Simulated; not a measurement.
**SrC2: the effect of functional**

Crystal: SrC2.

```
CELL_PARAMETERS angstrom
-2.01516 2.01516 3.31394
2.01516 -2.01516 3.31394
2.01516 2.01516 -3.31394
ATOMIC_POSITIONS crystal
Sr 0.00000 0.00000 0.00000
C 0.58800 0.58800 0.00000
C 0.41200 0.41200 0.00000
```

The cell isn't the ideal one: volume scaled by 0.94.

Alike in all runs:

```yaml
Program: an electronic-structure code
Task: single point
Potentials_or_basis: built-in PAW
k_mesh: 9 × 9 × 9
Occupations: fermi-dirac, width 0.05 eV
Spin: no spin polarisation
```

Q: One run gave: gap on the mesh 2.22 eV; pressure 12.7 GPa; largest force 8.63 eV/Å. Which functional did it use?
A. LDA
B. PBEsol
C. r2SCAN

A: C.

```tsv
functional	cutoff	gap on the mesh (eV)	pressure (GPa)	largest force (eV/Å)
LDA	420 eV (not typed: the program's choice for these potentials)	1.72	8.6	8.67
PBEsol	420 eV (not typed: the program's choice for these potentials)	1.75	11.4	9.32
r2SCAN	500 eV (not typed: the program's choice for these potentials)	2.22	12.7	8.63
```

Caveats: odd divisions of the mesh miss points on the zone boundary, where band edges often lie, so the gap on the mesh can be too wide; the PAW data sets come from PBE, with cores solved anew for the run's functional, which leaves a small shift of forces and pressure; forces of over 1 eV/Å show positions far from the minimum, so gaps and moduli don't describe the material at rest.

A k mesh can miss the band edges.

Wall times with 3 atoms in the input: LDA single point, 2.4 s; PBEsol single point, 2.4 s; r2SCAN single point, 4.9 s. They ran on 2 threads of Arm Neoverse V1. Launch command: `dft run input.yaml --threads 2 --pin off --max-ram 5632MiB --backend cpu --events-out ev --progress --plain --runs-dir out`. The times give a sense of scale, and aren't a controlled comparison. The hosts were shared, so the times are rough. The program was a development build.
